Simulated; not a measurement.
# Why doesn't this Co calculation finish?

System: Co, an experimental structure (space group P6_3/mmc); the cell holds 2 atoms. Source: COD entry 9012950; the sample's temperature and pressure aren't taken into account, and it need not be the stable phase.

The calculation used DFT, PBE, PAW, plane waves, scalar-relativistic (development build ahead of 0.2.0).

```yaml
crystal:
  lattice:
    - [2.50539998, 0.0, 0.0]
    - [-1.25269999, 2.16974003, 0.0]
    - [0.0, 0.0, 4.0893]
  atoms:
    - { symbol: Co, position: [0.33333333, 0.66666667, 0.25], spin: 3.0 }
    - { symbol: Co, position: [0.66666667, 0.33333333, 0.75], spin: 3.0 }
magnetization:
  spin_polarized: true
hamiltonian:
  xc: pbe
  pseudopotentials: { kind: paw }
basis:
  ecutwfc: 420
kpoints:
  mp_grid: { grid: [14, 14, 7] }
scf:
  occupations: { method: fermi_dirac, width: 0.05 }
  lower_state_search: "off"
  algorithm: density_mixing
  max_iter: 80
  mixing: { algorithm: anderson, ndim: 1, beta: 0.7, preconditioner: none }
output:
  forces: true
  stress: true
```

The starting density is a sum of atomic densities.

Only one magnetic start was run, with no search, so the state need not be the lowest.

The run was started with:
```sh
dft run input.yaml --threads 2 --pin off --max-ram 5120MiB --backend cpu --events-out ev --progress --plain --runs-dir out
```

Time: 56 s on 2 threads of Arm Neoverse V1, with other jobs on the host, peak memory 0.31 GiB.

```json
{"iteration": "1", "Harris–Foulkes energy + 10252 (eV)": "0.1700", "largest residual (eV)": "2.22e+00", "M (μB)": "3.76", "absolute moment (μB)": "3.99"}
{"iteration": "2", "Harris–Foulkes energy + 10252 (eV)": "0.1683", "largest residual (eV)": "1.06e+00", "M (μB)": "3.22", "absolute moment (μB)": "3.82"}
{"iteration": "3", "Harris–Foulkes energy + 10252 (eV)": "-1.2513", "largest residual (eV)": "4.40e+00", "M (μB)": "3.38", "absolute moment (μB)": "3.80"}
{"iteration": "4", "Harris–Foulkes energy + 10252 (eV)": "-4.4661", "largest residual (eV)": "1.90e+01", "M (μB)": "2.99", "absolute moment (μB)": "3.26"}
{"iteration": "5", "Harris–Foulkes energy + 10252 (eV)": "-17.3292", "largest residual (eV)": "7.39e+01", "M (μB)": "2.08", "absolute moment (μB)": "2.38"}
{"iteration": "6", "Harris–Foulkes energy + 10252 (eV)": "-63.6209", "largest residual (eV)": "2.15e+02", "M (μB)": "2.00", "absolute moment (μB)": "2.04"}
{"iteration": "8", "Harris–Foulkes energy + 10252 (eV)": "-318.5996", "largest residual (eV)": "6.69e+02", "M (μB)": "2.00", "absolute moment (μB)": "2.00"}
{"iteration": "11", "Harris–Foulkes energy + 10252 (eV)": "-313.9272", "largest residual (eV)": "8.61e+02", "M (μB)": "0.19", "absolute moment (μB)": "0.21"}
{"iteration": "15", "Harris–Foulkes energy + 10252 (eV)": "-314.2593", "largest residual (eV)": "8.58e+02", "M (μB)": "0.18", "absolute moment (μB)": "0.21"}
{"iteration": "23", "Harris–Foulkes energy + 10252 (eV)": "-314.2953", "largest residual (eV)": "8.59e+02", "M (μB)": "0.17", "absolute moment (μB)": "0.21"}
{"iteration": "30", "Harris–Foulkes energy + 10252 (eV)": "-426.7070", "largest residual (eV)": "8.59e+02", "M (μB)": "2.00", "absolute moment (μB)": "2.00"}
{"iteration": "37", "Harris–Foulkes energy + 10252 (eV)": "-314.3700", "largest residual (eV)": "8.59e+02", "M (μB)": "0.17", "absolute moment (μB)": "0.20"}
{"iteration": "44", "Harris–Foulkes energy + 10252 (eV)": "-426.7304", "largest residual (eV)": "8.59e+02", "M (μB)": "2.00", "absolute moment (μB)": "2.00"}
{"iteration": "51", "Harris–Foulkes energy + 10252 (eV)": "-314.3765", "largest residual (eV)": "8.59e+02", "M (μB)": "0.17", "absolute moment (μB)": "0.20"}
{"iteration": "58", "Harris–Foulkes energy + 10252 (eV)": "-426.7321", "largest residual (eV)": "8.59e+02", "M (μB)": "2.00", "absolute moment (μB)": "2.00"}
{"iteration": "66", "Harris–Foulkes energy + 10252 (eV)": "-426.7331", "largest residual (eV)": "8.59e+02", "M (μB)": "2.00", "absolute moment (μB)": "2.00"}
{"iteration": "73", "Harris–Foulkes energy + 10252 (eV)": "-314.3795", "largest residual (eV)": "8.59e+02", "M (μB)": "0.17", "absolute moment (μB)": "0.20"}
{"iteration": "76", "Harris–Foulkes energy + 10252 (eV)": "-426.7323", "largest residual (eV)": "8.59e+02", "M (μB)": "2.00", "absolute moment (μB)": "2.00"}
{"iteration": "77", "Harris–Foulkes energy + 10252 (eV)": "-314.3801", "largest residual (eV)": "8.59e+02", "M (μB)": "0.17", "absolute moment (μB)": "0.20"}
{"iteration": "78", "Harris–Foulkes energy + 10252 (eV)": "-426.7319", "largest residual (eV)": "8.59e+02", "M (μB)": "2.00", "absolute moment (μB)": "2.00"}
{"iteration": "79", "Harris–Foulkes energy + 10252 (eV)": "-314.3791", "largest residual (eV)": "8.59e+02", "M (μB)": "0.17", "absolute moment (μB)": "0.20"}
{"iteration": "80", "Harris–Foulkes energy + 10252 (eV)": "-426.7943", "largest residual (eV)": "8.59e+02", "M (μB)": "2.00", "absolute moment (μB)": "2.00"}
```

The run ends with: did not converge after 80 iterations: dr2 = 8.59e2 (threshold 1.00e-7), under the density mixer `anderson` [...]

Question: Diagnose the failure and say what to change.

Answer: The run falls into a cycle of 2 steps and the residual stays around 9e+02 eV: the moment flips between about 0.17 and 2.00 μB, as each step overshoots and the next one undoes it. The setting at fault is “linear mixing, β 0.7, no preconditioner”: with the default settings (MSR1 mixing, preconditioner none) the same cell converges in 10 iterations, ferromagnetic, site moments Co1 1.71, Co2 1.71 μB, total 3.28 μB per cell, no gap on the k-mesh. The step is too long for the response of this metal; Kerker's filter doesn't cure it, so long-wavelength sloshing isn't the whole cause. Changes that cure it: mixing history raised to 8 (12 iterations); β lowered to 0.175 (71 iterations); a switch to direct minimisation allowed after 20 iterations, with a limit of 80 (28 iterations). No help: Kerker preconditioner added (cycles, last residual 7e+01 eV).
